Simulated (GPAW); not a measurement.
Runs of GPAW 26.7.0 on BW. It takes space group Cmcm (No. 63, orthorhombic). The conventional cell has a = 3.162 Å, b = 8.482 Å, c = 3.095 Å, α = 90.00°, β = 90.00°, γ = 90.00°. Around W (site symmetry m2m) lie 7 B at 2.32 to 2.50 Å. B (site symmetry m2m) is surrounded by 2 B at 1.86 Å. The cell comes from a database or a generator and needn't be the stable form of this composition.

| task | level | potentials or basis | k mesh | smearing | band path | band points | gap on the mesh (eV) | pressure (GPa) | largest force (eV/Å) |
| --- | --- | --- | --- | --- | --- | --- | --- | --- | --- |
| single point | PBEsol | PAW data sets generated in the run's folder for this functional, pw | 9 × 9 × 9 | gaussian 0.02 eV | - | - | none | -4.2 | 0.04 |
| band structure | LDA | the program's PAW data sets (release 1.2.1) made for this functional, pw | 6 × 6 × 6 | fermi-dirac 0.05 eV | GXSRAZGYX1A1TY,ZT | 100 | - | -11.0 | 0.04 |
| band structure | PBEsol | PAW data sets generated in the run's folder for this functional, pw | 6 × 6 × 6 | fermi-dirac 0.05 eV | GXSRAZGYX1A1TY,ZT | 100 | - | (a) | 0.04 |
| single point | PBEsol | PAW data sets generated in the run's folder for this functional, pw | 9 × 9 × 9 | fermi-dirac 0.05 eV | - | - | none | -4.2 | 0.04 |

Alike in all rows: no spin polarisation; cell as given; cutoff (eV) 800.

**Question.** Estimate the missing entries.

**Answer.** (a) -4.1.

A k mesh can miss the band edges, and the runs leave out spin-orbit coupling on W.

A gap of «none» marks a metal or a gap under the smearing width.

Not every run made on this cell is shown here.

Wall-clock times with 4 atoms in the input: LDA band structure, 3.1 min; PBEsol band structure, 3.1 min; PBEsol single point (2 runs), 4.7 to 6 min each. They ran on one thread of Arm Neoverse V1 or Arm Neoverse V2. This isn't a like-for-like benchmark. The hosts were shared, so the times are rough.
